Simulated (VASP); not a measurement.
Wanted: the native input for a VASP 6.6.1 run.

| Quantity | Value |
| --- | --- |
| Task | single point |
| Functional | PBEsol |
| Potentials or basis | VASP PAW PBE potentials, release 64 (Ti_sv, O) |
| Cutoff | 520 eV |
| k mesh | 10 × 10 × 8 |
| Occupations | fermi-dirac, width 0.05 eV |
| Spin | no spin polarisation |
| Ladder | free |
| Further INCAR settings | ALGO = Normal; EDIFF = 1e-07; NBANDS = 16 |

The structure of TiO lies in POSCAR:

```
TiO
1.0
    3.0310000000      0.0000000000      0.0000000000
   -1.5155000000      2.6249229989      0.0000000000
    0.0000000000      0.0000000000      3.2377000000
Ti O
1 1
Direct
    0.6707080000      0.3531750000     -0.0076250000
    0.0021350000     -0.0039480000      0.4996580000
```

The cell isn't the ideal one: atoms moved at random, drawn with an rms of 0.05 Å.

The input as run:

INCAR

```
SYSTEM = TiO
PREC = Accurate ; ENCUT = 520
EDIFF = 1E-7 ; ISMEAR = -1
SIGMA = 0.05 ; LREAL = .False.
LASPH = .True. ; NELM = 60
ALGO = Normal ; ISIF = 2
LWAVE = .False. ; LCHARG = .True.
GGA = PS ; LELF = .True.
LVHAR = .True. ; NBANDS = 16
```

KPOINTS

```
regular mesh
0
Gamma
  10 10 8
  0 0 0
```

Potentials or basis: VASP PAW PBE potentials, release 64 (Ti_sv, O).

The run is started by

```console
$ cat potpaw_PBE.64/Ti_sv/POTCAR potpaw_PBE.64/O/POTCAR > POTCAR
$ mpirun -np 1 vasp_std > vasp.out
```

Results of the run:

The pressure is -40.0 GPa and the largest force is 0.111 eV/Å. The band gap on the k mesh is 0.15 eV, direct.

Caveat: the cell as given lies far from equilibrium; the potentials were made for another functional, which shifts forces and pressure.

Run time: 46 s on 1 thread of Intel(R) Xeon(R) 6975P-C (Granite Rapids) (shared host), peak memory 0.27 GiB.
